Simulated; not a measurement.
Predict the output of the script below (the Python package of the program (0.2.0)).

`kscs2o8.py`:
```python
from dataclasses import replace

import dft as az
from pymatgen.core import Lattice, Structure
from pymatgen.io.ase import AseAtomsAdaptor


def main() -> None:
    pmg_structure = Structure(
        Lattice([[4.27050556, -2.684489, 0.0], [4.27050556, 2.684489, 0.0], [-0.66372531, 0.0, 8.15582332]]),
        ["K", "Sc", "S", "S", "O", "O", "O", "O", "O", "O", "O", "O"],
        [
            [0.0, 0.0, 0.5],
            [0.0, 0.0, 0.0],
            [0.36947, 0.36947, 0.202478],
            [0.63053, 0.63053, 0.797522],
            [0.313532, 0.313532, 0.366198],
            [0.686468, 0.686468, 0.633802],
            [0.243498, 0.695409, 0.180339],
            [0.756502, 0.304591, 0.819661],
            [0.304591, 0.756502, 0.819661],
            [0.695409, 0.243498, 0.180339],
            [0.24015, 0.24015, 0.068903],
            [0.75985, 0.75985, 0.931097],
        ],
    )
    system = az.Crystal.from_ase(AseAtomsAdaptor.get_atoms(pmg_structure))

    job = (
        system.calculation()
        .functional("r2SCAN")
        .pseudopotentials("nc")
        .kpoints(spacing=0.72)
        .occupations(az.OccupationsMethod.FIXED)
        .mixing("anderson", ndim=6, beta=0.6)
        .eigensolver("auto", mixed_precision=False)
        .scf(tolerance=1e-06)
    )
    for repeats in [(1, 1, 1), (2, 1, 1), (2, 2, 1), (2, 2, 2)]:
        told = replace(job, crystal=system.supercell(*repeats)).session().plan(dry_run=True).describe()
        print(repeats, "bands", told.n_bands, "plane waves", tuple(told.n_pw_range), "k-points", len(told.kweights), "grid", tuple(told.fft_dense), "symmetry operations", told.n_sym_ops)


if __name__ == "__main__":
    main()
```

Running `python kscs2o8.py` prints:
```text
DeckWarning: basis.ecutwfc = 1290 eV, auto-derived from the records' recommended cutoffs: set by Sc (normal level)
(1, 1, 1) bands 52 plane waves (19675, 19696) k-points 6 grid (60, 60, 96) symmetry operations 4
(2, 1, 1) bands 104 plane waves (39366, 39376) k-points 4 grid (120, 60, 96) symmetry operations 4
(2, 2, 1) bands 208 plane waves (78734, 78747) k-points 2 grid (120, 120, 96) symmetry operations 16
(2, 2, 2) bands 416 plane waves (157481, 157481) k-points 1 grid (120, 120, 192) symmetry operations 32
```
(Warnings from the package without file and line.)

The structure comes from a database and needn't be a stable phase.

The run behind this (12 atoms in its input) took 2.3 s of wall time on one thread of Arm Neoverse V2. The host was shared, so the time is rough. The program was a development build.
